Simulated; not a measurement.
Forms of SrO: one energy to predict

Theory: DFT PBE, scalar-relativistic, plane waves, PAW. All cells share a 420 eV cutoff and Γ-centred k meshes spaced at most about 0.3 Å⁻¹ (2π included). No spin polarisation.

Temperature and zero-point effects are left out. Rows are sorted by volume; energies count from the lowest form computed. Coordination counts O atoms around Sr (those within 1.25 times the shortest such distance or 1.15 times the sum of covalent radii; a plus sign parts nearer from farther groups). The table shows 5 of 13 forms computed.

| row | form | source | atoms | coordination | V (Å³/atom) | gap on mesh (eV) | ΔE (meV/atom) |
| --- | --- | --- | --- | --- | --- | --- | --- |
| 1 | P4/nmm | invented | 4 | Sr 4+4 | 16.3 | 3.14 | 408 |
| 2 | tungsten carbide type, P-6m2 | invented | 2 | Sr 6 | 17.3 | 2.81 | 206 |
| 3 | rock salt type, Fm-3m | COD | 2 | Sr 6 | 17.5 | 3.33 | 0 |
| 4 | P6_3/mmc | Materials Project, symmetry changed | 4 | Sr 5 | 20.7 | 2.61 | 51 |
| 5 | P4/mmm | invented | 2 | Sr 4 | 36.1 | 1.15 | ? |

The cell of row 5:

```
Sr O
1.0
     3.48358    0.00000    0.00000
     0.00000    3.48358    0.00000
     0.00000    0.00000    5.94977
Sr O
1 1
Cartesian
  0.0000 0.0000 2.9749
  1.7418 1.7418 2.9749
```

Task: How far above the lowest form does the open row lie?

Result: 0.44 eV/atom, which puts it above row 1, the highest in the table. Counting O atoms around Sr, row 5 has Sr 4 and the lowest form (row 3) has Sr 6.

The lowest form is a structure that the Crystallography Open Database (COD) lists.

No dispersion correction is applied, so the spacing and binding between layers, chains or molecules are poorly described (P4/mmm), and this can change margins and order among such cells. Kohn–Sham gaps at this level usually fall short of measured ones. Cells relaxed within their symmetry can be saddle points. Some types were kept out of the candidates beforehand, so the set may lack a known form.
